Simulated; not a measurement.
# Cs₂ThCl₆

Method: r²SCAN, scalar-relativistic; no spin polarisation; PAW, 500 eV, 4×4×4 k-mesh, Gaussian smearing of 0.05 eV; PAW files: the program's generated set soft_2.

Space group P-3m1 (No. 164). a = 7.645 Å, b = 7.645 Å, c = 6.097 Å, α = 90.00°, β = 90.00°, γ = 120.00°
```json
{"atom": "Cs", "site": "2d", "symmetry": "3m.", "x": "0.3333", "y": "0.6667", "z": "0.7328"}
{"atom": "Th", "site": "1a", "symmetry": "-3m.", "x": "0.0000", "y": "0.0000", "z": "0.0000"}
{"atom": "Cl", "site": "6i", "symmetry": ".m.", "x": "0.1699", "y": "0.8301", "z": "0.2415"}
```

The chain of runs began from a cell as deposited in COD, expanded in volume.

Which orbitals make up the states within about 0.6 eV of each band edge?

Valence edge: Cl 3p 96 %. Conduction edge: Th 5f 93 %. Shares are among the projected shells; the gap is 5.21 eV.

Density of states (tetrahedra, averaged over 0.5 eV; states/eV per cell of 9 atoms; energy in eV from the Fermi level):

```csv
E (eV),DOS
-4.60,12.0
-4.10,10.9
-3.60,17.8
-3.10,21.7
-2.60,9.7
-2.10,0.0
-1.60,0.0
-1.10,0.0
-0.60,0.0
-0.10,0.0
0.40,0.0
0.90,0.0
1.40,0.0
1.90,0.0
2.40,2.4
2.90,25.1
3.40,11.8
3.90,0.7
```

Formal charges Cs⁺, Th⁴⁺, Cl⁻ balance and leave closed shells on every ion, so a band insulator is expected, and the gap is 5.21 eV.

The lowest excitation takes an electron from Cl back to Th, as in ionic insulators.

Kohn–Sham gaps of semilocal functionals lie under measured ones, often by a third or more. Spin–orbit coupling, which matters for such heavy elements, is left out.

Run time: the r2SCAN single point behind this (9 atoms in its input) needed 20 s of wall time on 8 threads (processor not recorded). The program was a development build.
